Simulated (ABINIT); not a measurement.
TaC:

```
CELL_PARAMETERS angstrom
0.00000 2.22300 2.22300
2.22300 0.00000 2.22300
2.22300 2.22300 0.00000
ATOMIC_POSITIONS crystal
Ta 0.00000 0.00000 0.00000
C 0.50000 0.50000 0.50000
```

Base run:

| Quantity | Value |
| --- | --- |
| Program | ABINIT 10.8.3 (patched build) |
| Functional | PBE |
| Potentials or basis | JTH PAW PBE v2.0 |
| Cutoff | 517 eV |
| k mesh | 13 × 13 × 13 |
| Occupations | fermi-dirac, width 0.05 eV |
| Spin | no spin polarisation |

Its results: band gap on the k mesh none (metal or under the smearing width); pressure 6.7 GPa.

Q: The run is repeated on the same cell with these changes: functional from PBE to PBEsol. What comes out?

A: Band gap on the k mesh none (metal or under the smearing width); pressure -1.2 GPa.

PBEsol binds more tightly than PBE, so the same cell stands under less pressure.

Caveats: the PAW data sets were made with another functional, which shifts forces and pressure a little (some runs).

Wall-clock times with 2 atoms in the input: PBE single point, 22 s; PBEsol single point, 26 s. They ran on one thread of Arm Neoverse V2. Launch command: `abinit run.abi > log 2>&1`. Each time covers all that its run computed. The hosts were shared, so the times are rough.
